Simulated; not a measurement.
## TiPd: course of a relaxation

Method: DFT r2SCAN, scalar-relativistic, plane waves, PAW. Run with 500 eV cutoff, 16×16×16 k-mesh, Gaussian smearing of 0.10 eV, no spin polarisation.

What was changed: uniaxial strain along c, with a, b and atoms relaxed: -1.5 %.

Command:

```bash
dft run input.yaml --threads 1 --pin off --max-ram 2560MiB --backend cpu --events-out ev --progress --plain --runs-dir out
```

Input:

```yaml
crystal:
  lattice:
    - [3.1672231842, 0.0, 0.0]
    - [0.0, 3.1672231842, 0.0]
    - [0.0, 0.0, 3.1080596129]
  atoms:
    - { symbol: Ti, position: [0.5, 0.5, 0.5] }
    - { symbol: Pd, position: [0.0, 0.0, 0.0] }
basis:
  ecutwfc: 500
kpoints:
  mp_grid: { grid: [16, 16, 16] }
hamiltonian:
  xc: r2scan
scf:
  occupations: { method: gaussian, width: 0.1 }
output:
  forces: true
  stress: true
  eigenvalues: true
relax:
  adjacent_minimum: "off"
  f_tol: 0.008
  max_steps: 40
  cell: { stress_tol: 0.015, fix: [c, angles] }
```

F is the free energy. Steps run on the plane waves of an earlier cell, but the last one, and at times one on the way, on a freshly chosen basis, so a repeated geometry can differ a little in energy. The held parts of the cell keep their stress, so P needn't end at zero.

Steps:

| step | F − F(1) (eV) | largest force component (eV/Å) | V (Å³/atom) | P (GPa) |
| --- | --- | --- | --- | --- |
| 1 | 0.0000 | 0.000 | 15.589 | 1.27 |
| 2 | -0.0003 | 0.000 | 15.834 | -1.37 |
| 3 | -0.0011 | 0.000 | 15.740 | -0.38 |
| 4 | -0.0015 | 0.000 | 15.740 | -0.38 |

Relaxed structure:

```xyz
2
Lattice="3.1825 0.0000 0.0000 0.0000 3.1825 0.0000 0.0000 0.0000 3.1081" Properties=species:S:1:pos:R:3 pbc="T T T"
Ti    1.5913    1.5913    1.5540
Pd    0.0000    0.0000    0.0000
```

It takes space group P4/mmm (No. 123, tetragonal). The conventional cell has a = 3.183 Å, b = 3.183 Å, c = 3.108 Å, α = 90.00°, β = 90.00°, γ = 90.00°. Ti (site symmetry 4/mmm) is surrounded by 8 Pd at 2.73 Å and 6 Ti at 3.11 to 3.18 Å. Pd (site symmetry 4/mmm) has 8 Ti at 2.73 Å and 6 Pd at 3.11 to 3.18 Å as nearest neighbours.

The run converged. The run took 100 s on 1 thread of Arm Neoverse V2 (shared host), peak memory 0.6 GiB.